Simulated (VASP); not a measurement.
A run of VASP 6.6.1 is set up as follows.

POSCAR

```
MoSe2
1.0
    3.3211509288      0.0000000000      0.0000000000
   -1.6605754644      2.8762010742      0.0000000000
    0.0000000000      0.0000000000     36.0444960177
Mo Se
4 8
Direct
    0.3333333333      0.6666666667      0.0944356100
    0.3333333333      0.6666666667      0.7174576900
    0.6666666667      0.3333333333      0.2825423100
    0.6666666667      0.3333333333      0.9055643900
    0.6666666667      0.3333333333      0.0485354700
    0.6666666667      0.3333333333      0.6716169100
    0.3333333333      0.6666666667      0.2366364000
    0.3333333333      0.6666666667      0.8596656100
    0.6666666667      0.3333333333      0.1403343900
    0.6666666667      0.3333333333      0.7633636000
    0.3333333333      0.6666666667      0.3283830900
    0.3333333333      0.6666666667      0.9514645300
```

Contents of INCAR.step1:

```
  PREC = Accurate
  ENCUT = 520
  EDIFF = 1E-6
  ISMEAR = -1
  SIGMA = 0.05
  LREAL = F
  LASPH = T
  NELM = 100
  ALGO = Normal
  ISIF = 2
  LWAVE = F
  LCHARG = T
  LMAXMIX = 4
  GGA = PE
  NBANDS = 64
```

File KPOINTS.step1:

```
regular mesh
0
Gamma
  9 9 1
```

File INCAR.step2:

```
  PREC = Accurate
  ENCUT = 520
  EDIFF = 1E-6
  ISMEAR = 0
  SIGMA = 0.05
  LREAL = F
  LASPH = T
  NELM = 100
  ALGO = Normal
  ISIF = 2
  LWAVE = F
  LCHARG = F
  LMAXMIX = 4
  GGA = PE
  NBANDS = 64
  ICHARG = 11
```

KPOINTS.step2

```
path GMKGALHA,LM,KH
15
line-mode
reciprocal
 0.0000000000  0.0000000000  0.0000000000  G
 0.5000000000  0.0000000000  0.0000000000  M

 0.5000000000  0.0000000000  0.0000000000  M
 0.3333333333  0.3333333333  0.0000000000  K

 0.3333333333  0.3333333333  0.0000000000  K
 0.0000000000  0.0000000000  0.0000000000  G

 0.0000000000  0.0000000000  0.0000000000  G
 0.0000000000  0.0000000000  0.5000000000  A

 0.0000000000  0.0000000000  0.5000000000  A
 0.5000000000  0.0000000000  0.5000000000  L

 0.5000000000  0.0000000000  0.5000000000  L
 0.3333333333  0.3333333333  0.5000000000  H

 0.3333333333  0.3333333333  0.5000000000  H
 0.0000000000  0.0000000000  0.5000000000  A

 0.5000000000  0.0000000000  0.5000000000  L
 0.5000000000  0.0000000000  0.0000000000  M

 0.3333333333  0.3333333333  0.0000000000  K
 0.3333333333  0.3333333333  0.5000000000  H
```

Potentials or basis: VASP PAW PBE potentials, release 64 (Mo_sv, Se).

Command:

```bash
$ cat potpaw_PBE.64/Mo_sv/POTCAR potpaw_PBE.64/Se/POTCAR > POTCAR
$ cp INCAR.step1 INCAR
$ cp KPOINTS.step1 KPOINTS
$ mpirun -np 1 vasp_std > vasp.out
$ cp INCAR.step2 INCAR
$ cp KPOINTS.step2 KPOINTS
$ mpirun -np 1 vasp_std > vasp.out
```

(1) Estimate the band gap along the path.

(2) Estimate the band gap on the k mesh.

Answers

(1) 1.15 eV, indirect (least direct gap 1.38 eV).

(2) 1.18 eV, indirect (least direct gap 1.39 eV).

Caveat: the log is that of the step along the path at fixed density, whose energy, stress, charges and moments have no meaning.

Cost: the PBE band structure behind this (12 atoms in its input) took 27 min on one MPI rank of Intel Xeon 6975P-C (Granite Rapids). The host was shared, so the time is rough.
